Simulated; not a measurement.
Sr$_{2}$NCl: energy along a strain

Sr$_{2}$NCl, R-3m, a = 3.889 Å, c = 20.898 Å (as given, not relaxed at this level: -3.4 GPa, forces to 0.17 eV/Å). The structure is a COD entry; whether it is the stable form wasn't checked. The program: LDA, PAW, 420 eV, Γ-centred 12×12×12 mesh on 4 atoms, Gaussian smearing 0.05 eV; no spin polarisation. Cell vectors (Å): 1.944 1.123 6.966; -1.944 1.123 6.966; 0.000 -2.245 6.966. The cell is strained by x per cent times the pattern (1 -1 0 0 0 0) in the order xx yy zz yz xz xy (engineering shears), with fractional coordinates held. y is the free energy over the start, V0 = 22.805 Å³/atom.

```
x (%) y (meV/atom)
-2.00             ?
-1.50          2.13
-1.00          0.94
-0.50          0.23
 0.00          0.00
 0.50          0.23
 1.00          0.92
 1.50          2.07
 1.75          2.81
 2.00          3.66
```

Task: Fit y = c1 x + c2 x² + c3 x³ to the other rows, get the stiffness along the pattern, and predict the missing energy.

Result: Least squares on the rows shown. y = −0.0002493 x + 0.9328 x² − 0.008770 x³. The clamped-ion stiffness p·C·p = 2 × 9.328 eV × 160.2 / 22.805 Å³ = 131 GPa (second derivative at the start, which stands under stress). At x = -2.00 the fit asked for gives 3.80 meV/atom. The run gave 3.80 meV/atom, the same to the digits shown.

Timing: 10 of the runs behind this (LDA single point; inputs of 4 atoms) took 20 to 70 s of wall time each (median 50 s), on one thread of Arm Neoverse V1. Launch command: `dft run input.yaml --threads 1 --pin off --max-ram 2560MiB --backend cpu --events-out ev --progress --plain --runs-dir out`. The hosts were shared, and the program was a development build.
